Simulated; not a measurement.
## GaN: an alloy series on one sublattice

GaN, P6_3mc, a = 3.218 Å, c = 5.243 Å. The program: PBE, PAW, 420 eV, Γ-centred 6×6×6 mesh on 16 atoms, Gaussian smearing 0.02 eV; no spin polarisation. Al replaces Ga on a share x of its sites in ordered cells of 16 atoms, relaxed within their symmetry; both ends keep this structure, and each row is the lowest of the orders tried at that x (1 to 2). The mixing energy is per mixed site over the two ends.

```
    x mixing energy (meV/site) V (Å³/atom)
0.000                       0.0       11.758
0.250                       6.1       11.478
0.500                      10.0       11.192
0.750                         ?            ?
0.875                       5.2       10.783
1.000                       0.0       10.646
```

Question: Fit the regular-solution form ΔH = Ω x(1 − x), and V = the straight line between the end volumes + b x(1 − x), to the other rows and predict the missing row.

Answer: With w = x(1 − x): x = 0.250, w = 0.1875, ΔH/w = 33, excess volume -0.002; x = 0.500, w = 0.2500, ΔH/w = 40, excess volume -0.010; x = 0.875, w = 0.1094, ΔH/w = 48, excess volume -0.002. Least squares through zero (Σ w·y / Σ w²) gives Ω = 38.43 meV and b = -0.02822 Å³. ΔH/w isn't constant, so Ω is only an average. At face value a random solution would unmix below Ω/2k_B = 220 K. The orders tried at one x differ by up to 2 meV/site, and taking the lowest tends to put Ω under a random alloy's. At x = 0.750, w = 0.1875: ΔH = 7.2 meV/site and V = 10.919 Å³/atom (computed 10.921). The run gave 8.1 meV/site, so the fit is 0.9 meV/site too low, within twice the rms miss on the fitted rows (0.9 meV/site): the form describes this series only roughly.

The computed energies at x = 0.250 and 0.750 differ by 2.0 meV/site, which can't be told from the effect of order: the orders tried at one x differ by up to 2 meV/site.

Cost: 7 runs of about 35 core-minutes in all, on Arm Neoverse V1 (shared hosts).